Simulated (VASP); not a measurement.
# EuS under changes of volume

One of the cells (26.952 Å³/atom); the others are scaled copies at fixed shape and fractional positions:

```xyz
2
Lattice="0.0000 2.9982 2.9982 2.9982 0.0000 2.9982 2.9982 2.9982 0.0000" Properties=species:S:1:pos:R:3 pbc="T T T"
Eu    0.0000    0.0000    0.0000
S     2.9982    2.9982    2.9982
```

| Property | Result |
| --- | --- |
| Program | VASP 6.6.1 |
| Functional | PBEsol |
| Potentials or basis | VASP PAW PBE potentials, release 64 (Eu, S) |
| Cutoff | 520 eV |
| k mesh | 8 × 8 × 8 |
| Occupations | fermi-dirac, width 0.05 eV |
| Spin | collinear spin, ferromagnetic start |
| Starting moments | [7.0, 0.0] μB |

```tsv
volume (Å³/atom)	energy over the lowest point (meV/atom)	pressure (GPa)	moment (μB per cell)
24.838	0.00	-3.3	6.95
25.367	12.02	-4.2	6.96
25.895	27.01	-5.1	6.97
26.952	64.43	-6.4	6.98
27.481	?	?	?
28.009	109.90	-7.5	6.99
```

Question: What does the run at 27.481 Å³/atom give?

Answer: Energy over the lowest point 86.27 meV/atom; pressure -7.0 GPa; moment 6.98 μB per cell.

Worked out: A Birch-Murnaghan fit of order 3 (a polynomial in V^(-2/3)) to the other rows has no minimum within the range. It gives 86.31 meV/atom at 27.481 Å³/atom, against the run's 86.27, and -dE/dV = -6.9 GPa, against -7.0. A straight line through the other rows of the moment, of slope 0.0122 μB per Å³/atom, gives 6.99 μB, against the run's 6.98.

Energies are extrapolated to zero smearing.

Caveats: the PAW data sets were made with another functional, which shifts forces and pressure a little; a cell with one magnetic atom can't hold antiferromagnetic order, which such compounds often take; without U or exact exchange the f levels are misplaced, which can close gaps and shift moments and volumes.

Run times: 6 timed runs behind this (PBEsol equation of state; inputs of 2 atoms) took 44 to 62 s of wall time each (median 50 s), on one MPI rank of Intel Xeon 6975P-C (Granite Rapids). Launch command: `mpirun -np 1 vasp_std > vasp.out`. The hosts were shared with other jobs, which can slow a run.
